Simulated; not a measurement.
**Te: a faulty run and its cure**

Intended: Te, PBE, plane waves and PAW. The input:

```yaml
crystal:
  lattice:
    - [4.4469268669, 0.0, 0.0]
    - [-2.2234634334, 3.8511516355, 0.0]
    - [0.0, 0.0, 5.91492]
  atoms:
    - { symbol: Te, position: [0.269, 0.0, 0.1666666667] }
    - { symbol: Te, position: [0.0, 0.269, 0.8333333333] }
    - { symbol: Te, position: [0.731, 0.731, 0.5] }
basis:
  ecutwfc: 420
kpoints:
  mp_grid: { grid: [9, 9, 6] }
hamiltonian:
  xc: PW91x
scf:
  occupations: { method: gaussian, width: 0.01 }
output:
  forces: true
  stress: true
  eigenvalues: true
```

The program printed:

```text
Error: YAML parse error: error: line 15 column 7: hamiltonian.xc: unknown variant `PW91x`, expected one of `lda`, `lda-pw`, `pw92`, `pbe`, `pbesol`, `rpbe`, `revpbe`, `blyp`, `pbe0`, `revpbe0`, `b3lyp`, `b3lyp5`, `hse06`, `wpbeh`, `hiss`, `lc_wpbe`, `cam_b3lyp`, `hf`, `r2scan`, `r2scanh`, `r2scan0`, `r2scan50`
  --> <input>:15:7
   |
13 |   mp_grid: { grid: [9, 9, 6] }
14 | hamiltonian:
15 |   xc: PW91x
   |       ^ hamiltonian.xc: unknown variant `PW91x`, expected one of `lda`, `lda-pw`, `pw92`, `pbe`, `pbesol`, `rpbe`, `revpbe`, `blyp`, `pbe0`, `revpbe0`, `b3lyp`, `b3lyp5`, `hse06`, `wpbeh`, `hiss`, `lc_wpbe`, `cam_b3lyp`, `hf`, `r2scan`, `r2scanh`, `r2scan0`, `r2scan50`
16 | scf:
17 |   occupations: { method: gaussian, width: 0.01 }
   |
```

Question: What is wrong, and how is it cured?

Answer: The fault is a functional's name that the program doesn't know. The name isn't in the program's list. The cure is a listed name.

The change to the input:

```diff
 hamiltonian:
-  xc: PW91x
+  xc: pbe
```

With the mended input the run converges and gives a pressure of 1.69 GPa, a largest force of 0.175 eV/Å, a gap on the mesh of 0.19 eV.